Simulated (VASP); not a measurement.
Here is a VASP 6.6.1 calculation.

INCAR

```
SYSTEM = SnPbS2
PREC = Accurate ; ENCUT = 600
EDIFF = 1E-7 ; ISMEAR = 0
SIGMA = 0.03 ; LREAL = .FALSE.
LASPH = .TRUE. ; NELM = 80
ALGO = Normal ; ISIF = 3
LWAVE = .FALSE. ; LCHARG = .FALSE.
GGA = CA ; IBRION = 2
NSW = 90 ; EDIFFG = -0.005
KPAR = 4
```

Contents of KPOINTS:

```
regular mesh
0
G
  8 6 4
  0 0 0
```

Contents of POSCAR:

```
SnPbS2                                  
1.0
    4.0300834839      0.0000000000      0.0000000000
    0.0000000000      4.1771923405      0.0000000000
    0.0000000000      0.0000000000     11.2129758654
  Sn              Pb              S             
     2     2     4
Direct
     0.5000000000000000    0.3630554805851167    0.3757611439424847
     0.5000000000000000    0.6369445194148832    0.8757611439424846
     0.0000000000000000    0.1513662352923174    0.6132759694410913
     0.0000000000000000    0.8486337647076827    0.1132759694410912
     0.0000000000000000    0.2243667097147862    0.8608270314987186
     0.0000000000000000    0.7756332902852139    0.3608270314987186
     0.5000000000000000    0.2996468551950231    0.1501368551177031
     0.5000000000000000    0.7003531448049769    0.6501368551177031
```

Potentials or basis: VASP PAW LDA potentials, release 64 (Sn_d, Pb_d, S).

Run with:

```console
$ cat potpaw_LDA.64/Sn_d/POTCAR potpaw_LDA.64/Pb_d/POTCAR potpaw_LDA.64/S/POTCAR > POTCAR
$ mpirun -np 4 vasp_std > vasp.out
```

Task: What does it give for the relaxed volume?

Result: 23.58 Å³/atom.

Task: What does it give for the band gap on the k mesh?

Result: 0.77 eV, indirect (least direct gap 1.04 eV).

Task: What does it give for the space group after relaxing (to 0.05 Å)?

Result: Pmc2_1 (No. 26).

Forces on the atoms (eV/Å):
```
Sn   0.000  0.004  0.002
Sn   0.000 -0.004  0.002
Pb   0.000  0.003 -0.002
Pb   0.000 -0.003 -0.002
S    0.000 -0.004 -0.002
S    0.000  0.004 -0.002
S    0.000  0.001  0.001
S    0.000 -0.001  0.001
```

Caveat: spin-orbit coupling is left out, which as a rule narrows the gap of such compounds by several tenths of an eV. A k mesh can miss the band edges.

The LDA cell relaxation behind this (8 atoms in its input) took 5.3 min of wall time on 4 MPI ranks of Intel Xeon Platinum 8488C (Sapphire Rapids). The host was shared, so the time is rough.
